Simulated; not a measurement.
**KAuF4: field gradients at two levels of theory**

Cell: a COD entry, its atoms then relaxed with PBE in this cell.

Space group I4/mcm (No. 140); a = 5.9900, c = 11.3800 Å.

| site | Wyckoff | site symmetry | x | y | z |
| --- | --- | --- | --- | --- | --- |
| K | 4a | 422 | 0.0000 | 0.0000 | 0.2500 |
| Au | 4d | m.mm | 0.0000 | 0.5000 | 0.0000 |
| F | 16l | ..m | 0.1638 | 0.6638 | 0.1199 |

One atom of each set is listed; the run and its k-mesh use a cell of 12 atoms with edges of 7.09, 7.09, 7.09 Å.

First run. Level of theory: DFT, PBE, plane waves and PAW, scalar-relativistic, 420 eV cutoff, Γ-centred 5×5×5 k-points, Fermi–Dirac smearing 0.02 eV.

```csv
site,V_zz (10²¹ V/m²),η
K,0.20,0.00
Au,-29.1,0.03
F,22.7,0.05
```

Second run. The same atoms and settings, except that the functional is r2SCAN and the cutoff is 500 eV.

**Question.** What does the second run give?

**Answer.** 

```tsv
site	V_zz	η	change of V_zz
K	0.28	0.00	+0.08
Au	-22.2	0.06	+6.88
F	22.7	0.04	-0.08
```

The largest change of V_zz is on Au, from -29.1 to -22.2. In per cent, |V_zz| changes by -24 on Au, 0 on F (all sites that start above 0.5).

Spin–orbit coupling is left out, which by the program's warning shifts gradients at and beside heavy atoms such as Au by some per cent, and by up to a factor of two.
For the second run: The largest force is 0.3 eV/Å, so the atoms aren't at the calculated equilibrium and relaxing them would move these values. With these PAW files V_zz is typically within 2 to 3 % of all-electron values, but misses above 10 % occur on Au.

Cost: of two timed runs behind this (inputs of 12 atoms), the shorter took 20 s of wall time and the longer 23 s, on one thread of Intel Xeon 6975P-C (Granite Rapids). Launch command: `dft run input.yaml --threads 1 --pin off --max-ram 2560MiB --backend cpu --events-out ev --progress --plain --runs-dir out`. The hosts were shared, so the times are rough. The program was a development build.
